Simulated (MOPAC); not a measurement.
# How the settings of MOPAC move a run on BaAlGeH

Simulated with MOPAC 23.2.5. This is a test of settings. The cell began as a database structure and was relaxed with r2SCAN in plane waves (unnamed code). It may be hypothetical. All runs are without spin polarisation.

Space group P3m1 (No. 156), trigonal; conventional cell a = 4.346 Å, c = 5.260 Å, 21.52 Å³ an atom. Around Ba lie 3 H at 2.61 Å and 6 Ge at 3.46–3.82 Å; around Al lie 1 H at 1.72 Å and 3 Ge at 2.55 Å; around Ge lie 3 Al at 2.55 Å and 6 Ba at 3.46–3.82 Å; around H lie 1 Al at 1.72 Å and 3 Ba at 2.61 Å.

The base run uses PM7 on a cluster of 72 atoms.

```
PM7 1SCF GRADIENTS AUX(PRECISION=6) THREADS=1
crystal as a cluster of 3x3x2 conventional cells

Ba -0.000000 1 2.509445 1 0.535302 1
Al 0.000000 1 0.000000 1 3.374389 1
Ge 2.173243 1 1.254722 1 2.915716 1
H 0.000000 1 0.000000 1 5.094498 1
Ba -0.000000 1 2.509445 1 5.795629 1
Al 0.000000 1 0.000000 1 8.634716 1
Ge 2.173243 1 1.254722 1 8.176043 1
H 0.000000 1 0.000000 1 10.354824 1
Ba -2.173243 1 6.273611 1 0.535302 1
Al -2.173243 1 3.764167 1 3.374389 1
Ge 0.000000 1 5.018889 1 2.915716 1
H -2.173243 1 3.764167 1 5.094498 1
Ba -2.173243 1 6.273611 1 5.795629 1
Al -2.173243 1 3.764167 1 8.634716 1
Ge 0.000000 1 5.018889 1 8.176043 1
H -2.173243 1 3.764167 1 10.354824 1
Ba -4.346486 1 10.037778 1 0.535302 1
Al -4.346486 1 7.528334 1 3.374389 1
Ge -2.173243 1 8.783056 1 2.915716 1
H -4.346486 1 7.528334 1 5.094498 1
Ba -4.346486 1 10.037778 1 5.795629 1
Al -4.346486 1 7.528334 1 8.634716 1
[... 36 lines left out ...]
Ge 8.692971 1 5.018889 1 2.915716 1
H 6.519728 1 3.764167 1 5.094498 1
Ba 6.519728 1 6.273611 1 5.795629 1
Al 6.519728 1 3.764167 1 8.634716 1
Ge 8.692971 1 5.018889 1 8.176043 1
H 6.519728 1 3.764167 1 10.354824 1
Ba 4.346486 1 10.037778 1 0.535302 1
Al 4.346486 1 7.528334 1 3.374389 1
Ge 6.519728 1 8.783056 1 2.915716 1
H 4.346486 1 7.528334 1 5.094498 1
Ba 4.346486 1 10.037778 1 5.795629 1
Al 4.346486 1 7.528334 1 8.634716 1
Ge 6.519728 1 8.783056 1 8.176043 1
H 4.346486 1 7.528334 1 10.354824 1
Tv 13.039457 1 0.000000 1 0.000000 1
Tv -6.519728 1 11.292501 1 0.000000 1
Tv 0.000000 1 0.000000 1 10.520653 1
```

Command: `mopac run.mop`. It took 12 s on 1 thread of Arm Neoverse V1, on a shared host, peak memory 0.034 GiB.

It converged with a gap of 3.38 eV. MOPAC's gap is a Hartree-Fock orbital gap, usually far wider than a measured one, and its energy is the heat of formation.

Each further run moved one setting: method (Hamiltonian); ITRY (limit on SCF cycles); cluster (size of the cluster in conventional cells). Changes are from the base run, which isn't itself converged in every setting; energies of another Hamiltonian, functional, basis or charge aren't compared.

```tsv
setting	how it ended	gap change (eV)	energy change (meV/atom)	time (s)
method = MNDOD	refused	–	–	0.05
method = PM6-D3H4	converged	-0.21	–	27
method = MNDO	converged	0.70	–	9.1
method = PM6-ORG	refused	–	–	0.05
ITRY = 3 (poor on purpose)	not converged	–	–	0.77
cluster = 1x1x1 (poor on purpose)	refused	–	–	0.05
```

With method = MNDOD nothing was computed: the Hamiltonian has no parameters for an element here. With method = PM6-ORG nothing was computed: the Hamiltonian has no parameters for an element here. With ITRY = 3 the cycle ended unconverged. With cluster = 1x1x1 nothing was computed: the program stopped at its input check.

The end of the log, shortened, for method = MNDOD:

```
 Al: (MNDO/d): W.THIEL AND A.A.VOITYUK, J. PHYS. CHEM., 100, 616 (1996)
 DATA ARE NOT AVAILABLE FOR ELEMENT NO. 32
 DATA ARE NOT AVAILABLE FOR ELEMENT NO. 56
          SOME ELEMENTS HAVE BEEN SPECIFIED FOR WHICH
          NO PARAMETERS ARE AVAILABLE.  CALCULATION STOPPED.
          Parameters for some elements are missing
           Empirical Formula: H18 Ba18 Al18 Ge18  =    72 atoms
 *     Error and normal termination messages reported in this calculation     *
 * Parameters for some elements are missing                                   *
 * JOB ENDED NORMALLY                                                         *
 TOTAL JOB TIME:             0.00 SECONDS
 == MOPAC DONE ==
```

Spin-orbit coupling is left out.
